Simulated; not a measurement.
# Sn2Ir (Fm-3m): further runs

Aim: see how the results for Sn2Ir move with the level of theory and the settings. Levels: r2SCAN, PBE. Tasks: single point, equation of state, phonons.

All numbers are computed with an electronic-structure code; they aren't measurements. Logs are shortened: lines on timing, memory, paths and dates and some standing lists are left out, and cuts for length are marked.

## 1. The structure

Symmetry: Fm-3m, No. 225, cubic system. The conventional cell has a = 6.338 Å, b = 6.338 Å, c = 6.338 Å, α = 90.00°, β = 90.00°, γ = 90.00°. Ir (site symmetry m-3m) is surrounded by 8 Sn at 2.74 Å. Sn (site symmetry -43m) has 4 Ir at 2.74 Å as nearest neighbours.

## 2. Single point, r2SCAN, 19.94 Å³/atom (volume scaled by 0.94)

Contents of input.yaml:

```yaml
crystal:
  lattice:
    - [0.0, 3.1043083785, 3.1043083785]
    - [3.1043083785, 0.0, 3.1043083785]
    - [3.1043083785, 3.1043083785, 0.0]
  atoms:
    - { symbol: Ir, position: [0.0, 0.0, 0.0] }
    - { symbol: Sn, position: [0.75, 0.75, 0.75] }
    - { symbol: Sn, position: [0.25, 0.25, 0.25] }
hamiltonian:
  xc: r2scan
  pseudopotentials: { kind: paw }
kpoints:
  mp_grid: { grid: [7, 7, 7] }
scf:
  occupations: { method: fermi_dirac, width: 0.05 }
output:
  forces: true
  stress: true
  eigenvalues: true
  write_density: true
  write_potential: true
  elf: true
  volumetric_format: npy
```

Potentials or basis: built-in PAW.

The run is started by

```bash
> dft run input.yaml --threads 2 --pin off --max-ram 5632MiB --backend cpu --events-out ev --progress --plain --runs-dir out
```

The log of the run:

```text
Warning: RAYON_NUM_THREADS=2 ignored (pool sized by the plan → 2); use --threads N
Engine: dft, x86_64-unknown-linux-gnu
Pseudopotentials: kind: paw
Pseudopotential: Ir, paw, valence charge 17, recommended cutoff 500 eV (meta_gga), Ir.paw
Pseudopotential: Sn, paw, valence charge 14, recommended cutoff 500 eV (meta_gga), Sn.paw
Functional definition: r2SCAN
  parameter k0 = 0.174
  parameter k1 = 0.065
  parameter a1 = 4.9479
  exchange = r2scan_x(k0 = k0, k1 = k1, a1 = a1)
  correlation = r2scan_c
Crystal: 3 atoms, lattice volume = 59.831 Å³
Basis set: ecut = 500 eV, 1471 PW (Γ), exchange–correlation on 144×144×144 points (64 copies of the dense FFT grid, shifted against one another)
Bands: 27, of which v1, the nominal top of the filled ones, is band 23 counted from 1 (22 counted from 0)
Symmetry: 48 space group operations
Space group: Fm-3m (ITA 225), of the structure as read, at distance tolerance 3.9e-5 Å
k-points: 20 of 343
Non-local potential: Ir, projectors of the file, l = 0: 3, l = 1: 2, l = 2: 2, l = 3: 1
Non-local potential: Sn, projectors of the file, l = 0: 2, l = 1: 2, l = 2: 2, l = 3: 2
PAW form: soft (Blöchl's): semilocal exchange-correlation on the pseudo side does not see the compensation charge
PAW frozen core: Ir, regenerated for the run's functional (the file was generated under x = pbe(κ = 0.804, μ = 0.2195149727645171), c = pbe(β = 0.06672455060314922))
PAW frozen core: Sn, regenerated for the run's functional (the file was generated under x = pbe(κ = 0.804, μ = 0.2195149727645171), c = pbe(β = 0.06672455060314922))
PAW one-centre angular grid: Ir, 590 points (default); XC on 160 Gauss nodes
PAW one-centre angular grid: Sn, 590 points (default); XC on 249 of its mesh's 2787 points in the sphere
Initial density: superposition of atomic densities (neutral atoms: chi_scale 0, normalization atom), corrected by the library's trained network
Initial wavefunctions: pseudopotential atomic-orbital guess
Functional: x = r2scan, c = r2scan; τ floored in thin density (d = 2e-4 eV/Å³)
SCF iter   1: F=—  HF=-24026.736606 eV  |F-HF|=—  |Δ(HF+E_count)|=         —  Δρ=1.04e-2  dr2=8.73e-2  dr2_τ=7.53e-2  ethr=1.77e-3  ⟨swp⟩=6.0  Hψ=2324  notcnv=0
preconditioner: auto → none  [insulator: Δε(μ)=0.254 eV  Ē_g=18.197 eV  σ=0.050 eV  W_gap=0.84  n_scr=14 (ndim 8)  ℏωp=29.2 eV  f_vac=0.033  D(μ)=0.36/eV (n_scr^D=0)  ε∞_Penn≈3.6]
SCF iter   2: F=—  HF=-24026.782340 eV  |F-HF|=—  |Δ(HF+E_count)|=   4.57e-2  Δρ=1.05e-2  dr2=1.10e-1  dr2_τ=2.26e-2  ethr=1.94e-4  ⟨swp⟩=2.2  Hψ=952  notcnv=0  defer=5
SCF iter   3: F=—  HF=-24026.760978 eV  |F-HF|=—  |Δ(HF+E_count)|=   2.14e-2  Δρ=2.67e-3  dr2=1.41e-3  dr2_τ=1.44e-4  ethr=1.94e-4  ⟨swp⟩=2.0  Hψ=749  notcnv=0  defer=5
SCF iter   4: F=—  HF=-24026.761106 eV  |F-HF|=—  |Δ(HF+E_count)|=   1.28e-4  Δρ=5.42e-4  dr2=1.93e-4  dr2_τ=1.59e-5  ethr=3.14e-6  ⟨swp⟩=2.0  Hψ=717  notcnv=0  defer=5
SCF iter   5: F=—  HF=-24026.761095 eV  |F-HF|=—  |Δ(HF+E_count)|=   1.16e-5  Δρ=8.89e-5  dr2=2.59e-6  dr2_τ=3.97e-7  ethr=4.29e-7  ⟨swp⟩=2.1  Hψ=710  notcnv=0  defer=5
SCF iter   6: F=—  HF=-24026.761102 eV  |F-HF|=—  |Δ(HF+E_count)|=   7.09e-6  Δρ=2.05e-5  dr2=3.33e-7  dr2_τ=6.62e-8  ethr=5.75e-9  ⟨swp⟩=2.0  Hψ=980  notcnv=0  defer=5
SCF iter   7: F=-24026.761102 eV  HF=-24026.761102 eV  |F-HF|=8.88e-10  |Δ(HF+E_count)|=   4.94e-9  Δρ=4.63e-6  dr2=7.52e-9  dr2_τ=5.64e-10  ethr=2.22e-10  ⟨swp⟩=10.7  Hψ=3913  notcnv=0
SCF 1 converged in 7 iterations: F = -24026.761102 eV  dr2 = 7.52e-9
SCF converged after 7 iterations
Free energy (F): -24026.761102 eV
Harris-Foulkes:  -24026.761102 eV  (|F-HF|=8.88e-10)
Internal energy: -24026.755777 eV  (E = F + TS)
E sigma→0 (E₀):  -24026.758439 eV
Entropy (-TS):   -0.005325 eV (-1.775 meV/atom)
Fermi energy:    15.922785 eV
--- Per-component energies (eV) ---
  E_band       = -288.133548
  E_kinetic    = 1007.195858
  E_local      = -3108.749302  (includes V_loc(G=0)·N_el)
  E_nonlocal   = 11.475919
  E_hartree    = 1647.608236
  E_xc         = -1006.557783
  E_vxc        = -546.174896  (∫ρ·V_xc dr)
  E_paw        = -17577.416835  (= ΣΔE_a)
  E_vpaw       = -981.488802  (= ΣTr[D̂ρ^β])
  E_aug_tail   = -0.000002  (compensation charges beyond the density's cutoff)
  E_vtau       = 34.386155  (kinetic-family band-sum trace: ∫τ·v_τ [+ j·A + Jᵃ·Aᵃ] dr)
  E_ewald      = -5001.465614
  E_core_change = 1.153746  (= ΣΔE_core)
  E_smearing   = -0.005325  (= −TS)
  E_closure    = 0.000000  (closes the sum)
  Σ components = -24026.761102   (vs F -24026.761102, Δ=0.00e0)
--- Forces (eV/Å), atoms counted from 1 ---
  atom   1  Ir    -0.00000000     0.00000000     0.00000000
  atom   2  Sn     0.00000000     0.00000000     0.00000000
  atom   3  Sn     0.00000000    -0.00000000     0.00000000
  max |Σ_I F_I| component: 3.70e-17 eV/Å
--- Stress (GPa, compression-positive) ---
       11.827355       0.000000       0.000000
       -0.000000      11.827355      -0.000000
       -0.000000       0.000000      11.827355
  P = ⅓ Tr σ = 11.8274 GPa (118.274 kbar)
--- Band table (eV; the first three rows and the last of 20) ---
  k-point 0: bands = ["-77.7079", "-34.0694", "-34.0694", "-34.0694", "-6.4794", "-6.4794", "-6.3259", "-6.3259", "-6.3259", "-6.1216", "-6.1216", "-6.1216", "-5.9493", "-5.9493", "3.3433", "10.9401", "10.9401", "10.9401", "13.3991", "13.3991", "14.3672", "19.9306", "19.9306", "19.9306", "20.3969", "20.3969", "20.3969"]
  k-point 1: bands = ["-77.7079", "-34.0699", "-34.0694", "-34.0694", "-6.4536", "-6.4536", "-6.3246", "-6.3157", "-6.3157", "-6.1311", "-6.1311", "-6.1271", "-5.9768", "-5.9768", "3.6253", "10.1915", "11.0847", "11.0847", "13.3000", "13.3000", "15.1996", "17.2273", "18.7021", "18.7021", "20.1283", "20.5941", "20.5941"]
  k-point 2: bands = ["-77.7079", "-34.0709", "-34.0695", "-34.0695", "-6.3815", "-6.3815", "-6.3094", "-6.2871", "-6.2871", "-6.1582", "-6.1582", "-6.1524", "-6.0525", "-6.0525", "4.4374", "8.8800", "11.4022", "11.4022", "13.2118", "13.2118", "14.3461", "16.9442", "17.1985", "17.1985", "19.4910", "20.6289", "20.6289"]
  k-point 19: bands = ["-77.7078", "-34.0712", "-34.0708", "-34.0698", "-6.3594", "-6.3465", "-6.3154", "-6.2721", "-6.2214", "-6.2138", "-6.1841", "-6.1512", "-6.0996", "-6.0708", "7.4789", "7.6333", "9.7510", "10.7751", "12.8354", "12.8558", "13.4617", "13.7928", "14.9505", "19.1108", "20.6030", "21.8306", "22.9985"]
```

Wall time 1.4 s (2 threads of AMD EPYC 9R45 (Zen 5), shared host); peak memory 0.59 GiB.

Results:

* Free energy: -24026.7611 eV
* Pressure: 11.8 GPa
* Band gap on the k mesh: none (metal or under the smearing width)

Caveat: the PAW data sets come from PBE, with cores solved anew for the run's functional, which leaves a small shift of forces and pressure.

## 3. Single point, r2SCAN, 20.37 Å³/atom (volume scaled by 0.96)

Edit input.yaml of step 2 so:

```diff
@@ -2,5 +2,5 @@
   lattice:
-    - [0.0, 3.1043083785, 3.1043083785]
-    - [3.1043083785, 0.0, 3.1043083785]
-    - [3.1043083785, 3.1043083785, 0.0]
+    - [0.0, 3.1261704254, 3.1261704254]
+    - [3.1261704254, 0.0, 3.1261704254]
+    - [3.1261704254, 3.1261704254, 0.0]
   atoms:
@@ -20,5 +20 @@
   eigenvalues: true
-  write_density: true
-  write_potential: true
-  elf: true
-  volumetric_format: npy
```

Potentials or basis: built-in PAW.

The run is started by

```bash
> dft run input.yaml --threads 2 --pin off --max-ram 5632MiB --backend cpu --events-out ev --progress --plain --runs-dir out
```

It took 1.2 s on 2 threads of AMD EPYC 9R45 (Zen 5), shared host; peak memory 0.59 GiB.

The run converged. Its results:

| Property | Result |
| --- | --- |
| Free energy | -24026.8396 eV |
| Pressure | 8.0 GPa |
| Band gap on the k mesh | none (metal or under the smearing width) |

Caveat: the PAW data sets come from PBE, with cores solved anew for the run's functional, which leaves a small shift of forces and pressure.

## 4. Single point, r2SCAN, 20.79 Å³/atom (volume scaled by 0.98)

Edit input.yaml of step 3 so:

```diff
@@ -2,5 +2,5 @@
   lattice:
-    - [0.0, 3.1261704254, 3.1261704254]
-    - [3.1261704254, 0.0, 3.1261704254]
-    - [3.1261704254, 3.1261704254, 0.0]
+    - [0.0, 3.1477309028, 3.1477309028]
+    - [3.1477309028, 0.0, 3.1477309028]
+    - [3.1477309028, 3.1477309028, 0.0]
   atoms:
@@ -20 +20,5 @@
   eigenvalues: true
+  write_density: true
+  write_potential: true
+  elf: true
+  volumetric_format: npy
```

The run is started by

```bash
> dft run input.yaml --threads 2 --pin off --max-ram 5632MiB --backend cpu --events-out ev --progress --plain --runs-dir out
```

It took 1.4 s on 2 threads of AMD EPYC 9R45 (Zen 5), shared host; peak memory 0.6 GiB.

The run converged. Its results:

```
Free energy            : -24026.8893 eV
Pressure               : 4.6 GPa
Band gap on the k mesh : none (metal or under the smearing width)
```

Caveat: the PAW data sets come from PBE, with cores solved anew for the run's functional, which leaves a small shift of forces and pressure.

## 5. Single point, r2SCAN, 21.22 Å³/atom

Edit input.yaml of step 4 so:

```diff
@@ -2,5 +2,5 @@
   lattice:
-    - [0.0, 3.1477309028, 3.1477309028]
-    - [3.1477309028, 0.0, 3.1477309028]
-    - [3.1477309028, 3.1477309028, 0.0]
+    - [0.0, 3.169, 3.169]
+    - [3.169, 0.0, 3.169]
+    - [3.169, 3.169, 0.0]
   atoms:
@@ -20,5 +20 @@
   eigenvalues: true
-  write_density: true
-  write_potential: true
-  elf: true
-  volumetric_format: npy
```

The run is started by

```bash
> dft run input.yaml --threads 2 --pin off --max-ram 5632MiB --backend cpu --events-out ev --progress --plain --runs-dir out
```

Run time: 1.2 s. Hardware: 2 threads of AMD EPYC 9R45 (Zen 5), shared host; peak memory 0.6 GiB.

Results (log left out):

```
Free energy            : -24026.9134 eV
Pressure               : 1.6 GPa
Band gap on the k mesh : none (metal or under the smearing width)
```

Caveat: the PAW data sets come from PBE, with cores solved anew for the run's functional, which leaves a small shift of forces and pressure.

## 6. Single point, r2SCAN, 21.64 Å³/atom (volume scaled by 1.02)

Edit input.yaml of step 5 so:

```diff
@@ -2,5 +2,5 @@
   lattice:
-    - [0.0, 3.169, 3.169]
-    - [3.169, 0.0, 3.169]
-    - [3.169, 3.169, 0.0]
+    - [0.0, 3.1899873666, 3.1899873666]
+    - [3.1899873666, 0.0, 3.1899873666]
+    - [3.1899873666, 3.1899873666, 0.0]
   atoms:
@@ -20 +20,5 @@
   eigenvalues: true
+  write_density: true
+  write_potential: true
+  elf: true
+  volumetric_format: npy
```

Potentials or basis: built-in PAW.

The run is started by

```bash
> dft run input.yaml --threads 2 --pin off --max-ram 5632MiB --backend cpu --events-out ev --progress --plain --runs-dir out
```

It took 1.4 s on 2 threads of AMD EPYC 9R45 (Zen 5), shared host; peak memory 0.6 GiB.

It converged, with:

- Free energy: -24026.9149 eV
- Pressure: -1.1 GPa
- Band gap on the k mesh: none (metal or under the smearing width)

Caveat: the PAW data sets come from PBE, with cores solved anew for the run's functional, which leaves a small shift of forces and pressure.

## 7. Single point, r2SCAN, 22.07 Å³/atom (volume scaled by 1.04)

Edit input.yaml of step 6 so:

```diff
@@ -2,5 +2,5 @@
   lattice:
-    - [0.0, 3.1899873666, 3.1899873666]
-    - [3.1899873666, 0.0, 3.1899873666]
-    - [3.1899873666, 3.1899873666, 0.0]
+    - [0.0, 3.2107021507, 3.2107021507]
+    - [3.2107021507, 0.0, 3.2107021507]
+    - [3.2107021507, 3.2107021507, 0.0]
   atoms:
@@ -20,5 +20 @@
   eigenvalues: true
-  write_density: true
-  write_potential: true
-  elf: true
-  volumetric_format: npy
```

The run is started by

```bash
> dft run input.yaml --threads 2 --pin off --max-ram 5632MiB --backend cpu --events-out ev --progress --plain --runs-dir out
```

It took 1.2 s on 2 threads of AMD EPYC 9R45 (Zen 5), shared host; peak memory 0.6 GiB.

It converged, with:

* Free energy: -24026.8965 eV
* Pressure: -3.5 GPa
* Band gap on the k mesh: none (metal or under the smearing width)

Caveat: the PAW data sets come from PBE, with cores solved anew for the run's functional, which leaves a small shift of forces and pressure.

## 8. Single point, r2SCAN, 22.49 Å³/atom (volume scaled by 1.06)

Edit input.yaml of step 7 so:

```diff
@@ -2,5 +2,5 @@
   lattice:
-    - [0.0, 3.2107021507, 3.2107021507]
-    - [3.2107021507, 0.0, 3.2107021507]
-    - [3.2107021507, 3.2107021507, 0.0]
+    - [0.0, 3.2311530343, 3.2311530343]
+    - [3.2311530343, 0.0, 3.2311530343]
+    - [3.2311530343, 3.2311530343, 0.0]
   atoms:
```

The run is started by

```bash
> dft run input.yaml --threads 2 --pin off --max-ram 5632MiB --backend cpu --events-out ev --progress --plain --runs-dir out
```

Run time: 1.3 s. Hardware: 2 threads of AMD EPYC 9R45 (Zen 5), shared host; peak memory 0.59 GiB.

The run converged. Its results:

- Free energy: -24026.8608 eV
- Pressure: -5.5 GPa
- Band gap on the k mesh: none (metal or under the smearing width)

Caveat: the PAW data sets come from PBE, with cores solved anew for the run's functional, which leaves a small shift of forces and pressure.

## 9. Equation of state, r2SCAN

Potentials or basis: built-in PAW.

This step only gathers the single runs of the series.

What came out:

| Item | Value |
| --- | --- |
| Equilibrium volume | 21.46 Å³/atom |
| Bulk modulus | 133 GPa |
| Pressure derivative of the bulk modulus | 5.4 |

Energy against volume, from the lowest point:
```
volume (Å³/atom)  energy (meV/atom)
          19.944              51.26
          20.368              25.11
          20.792               8.54
          21.217               0.50
          21.641               0.00
          22.065               6.13
          22.490              18.02
```

Caveat: the PAW data sets were made with another functional, which shifts forces and pressure a little.

(Continued in part 2 of 2.)
